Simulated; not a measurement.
# How the vibrations of Al change with volume

Computed with DFT PBEsol, scalar-relativistic, plane waves, PAW. Settings: 420 eV plane-wave cutoff, Γ-centred 20×20×20 mesh, Fermi-Dirac smearing of 0.15 eV. No spin polarisation. Phonons by linear response, acoustic sum rule imposed.

Relaxed structure:
```
Al
1.0
     0.00000    2.00823    2.00823
     2.00823    0.00000    2.00823
     2.00823    2.00823    0.00000
Al
1
Direct
  0.00000 0.00000 0.00000
```

In a metal, frequencies depend on the k mesh and the smearing, soft modes most. Some empty bands missed the eigensolver's threshold.

Cells at 0.98 and 1.02 times the equilibrium volume were relaxed in shape and atoms as far as symmetry leaves them free; γ = −d ln ν / d ln V, modes matched by rank. Linear response on a 2×2×2 q mesh; q in fractions of the reciprocal vectors.

Task: Give the frequencies (cm⁻¹) at the three volumes and the mode Grüneisen parameters.

Result:
```json
{"q": "0.00 0.00 -0.50", "0.98 V": "150", "V": "143", "1.02 V": "137", "γ": "2.26", "degeneracy": "2"}
{"q": "0.00 0.00 -0.50", "0.98 V": "340", "V": "327", "1.02 V": "315", "γ": "1.91", "degeneracy": "1"}
{"q": "0.00 -0.50 -0.50", "0.98 V": "210", "V": "200", "1.02 V": "191", "γ": "2.32", "degeneracy": "2"}
{"q": "0.00 -0.50 -0.50", "0.98 V": "336", "V": "325", "1.02 V": "313", "γ": "1.80", "degeneracy": "1"}
```

Task: What pressures hold the two strained cells, and what bulk modulus follows?

Result: 1.72 GPa at 0.98 V and -1.55 GPa at 1.02 V, so B = −dP/d ln V ≈ 82 GPa.

Wall times, where recorded: PBEsol single point (2 runs), 2 to 2.1 s each; PBEsol cell relaxation, 7.2 s; PBEsol phonon run (3 runs), 37 to 38 s each. They ran on one thread of Intel Xeon Platinum 8175M (Skylake/Cascade Lake). Launch command: `dft run input.yaml --threads 1 --pin off --max-ram 3072MiB --backend cpu --events-out ev --progress --plain --runs-dir out`. This isn't a like-for-like benchmark. The hosts were shared with other jobs. The program was a development build.
